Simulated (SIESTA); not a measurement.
# Au in SIESTA: the effect of basis

Au:

```
CELL_PARAMETERS angstrom
0.00000 2.03500 2.03500
2.03500 0.00000 2.03500
2.03500 2.03500 0.00000
ATOMIC_POSITIONS crystal
Au 0.00000 0.00000 0.00000
```

Alike in all runs:

- Program: SIESTA 5.4.2
- Task: band structure
- Functional: PBEsol
- Potentials or basis: PseudoDojo 0.4 standard (PBEsol files)
- Grid cutoff: 800 Ry
- Energy shift: 0.003 Ry
- k mesh: 11 × 11 × 11
- Occupations: fermi-dirac, width 0.05 eV
- Spin: no spin polarisation

Q: One run gave: pressure 30.3 GPa. Which basis did it use?
A. TZP
B. SZ
C. DZ
D. TZDP
E. DZP

A: B.

```tsv
basis	pressure (GPa)
SZ	30.3
SZP	-1.2
DZ	-2.6
DZP	3.2
TZP	2.0
TZDP	2.4
```

Caveats: short orbitals over semicore shells can move pressures by several GPa; the basis of atomic orbitals isn't converged, which shifts pressures, moduli and gaps; the basis has no polarisation orbitals (some runs); the pressure on the cell as given is tens of GPa (some runs).

Cost: 6 timed runs behind this (PBEsol band structure) took 3.5 to 29 s of wall time each (median 12 s), on one thread of Arm Neoverse V1. Launch command of the longest: `siesta < Au.fdf > Au.out 2>&1`. The hosts were shared with other jobs, which can slow a run.
